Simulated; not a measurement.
# TaRu: the cost of one run

Computed with an electronic-structure code (DFT PBEsol, scalar-relativistic, plane waves, PAW, unless a step's input says otherwise).

### 1 The structure to begin with

The structure is orthorhombic, space group Cmmm (No. 65). The conventional cell has a = 3.308 Å, b = 4.683 Å, c = 4.162 Å, α = 90.00°, β = 90.00°, γ = 90.00°. Around Ta (site symmetry mmm) lie 4 Ru at 2.66 Å and 4 Ta at 2.87 Å. Ru (site symmetry mmm) is surrounded by 4 Ta at 2.66 Å and 4 Ru at 2.87 Å.

Coordinates:

```
Ta Ru
1.0
     1.65412   -2.34161    0.00000
     1.65412    2.34161    0.00000
     0.00000    0.00000    4.16242
Ta Ru
1 1
Direct
  0.50000 0.50000 0.50000
  0.00000 0.00000 0.00000
```

The structure comes from the Materials Project (structure only).

### 2 A single atom displaced

The change: atom 1 (Ta) moved by 0.09 Å.

The input, input.yaml:

```yaml
crystal:
  lattice:
    - [1.654122, -2.341613, 0.0]
    - [1.654122, 2.341613, 0.0]
    - [0.0, 0.0, 4.162423]
  atoms:
    - { symbol: Ta, position: [0.5, 0.5, 0.5216220216] }
    - { symbol: Ru, position: [0.0, 0.0, 0.0] }
basis:
  ecutwfc: 420
kpoints:
  mp_grid: { grid: [14, 14, 10] }
hamiltonian:
  xc: pbesol
scf:
  occupations: { method: gaussian, width: 0.1 }
output:
  forces: true
  stress: true
  eigenvalues: true
```

Command:

```
$ dft run input.yaml --threads 1 --pin off --max-ram 1331MiB --backend cpu --events-out ev --progress --plain --runs-dir out
```

Q: Estimate wall time and peak memory on 1 thread of an x86-64 CPU, shared host.

About 35 s, with a peak of 0.51 GiB.
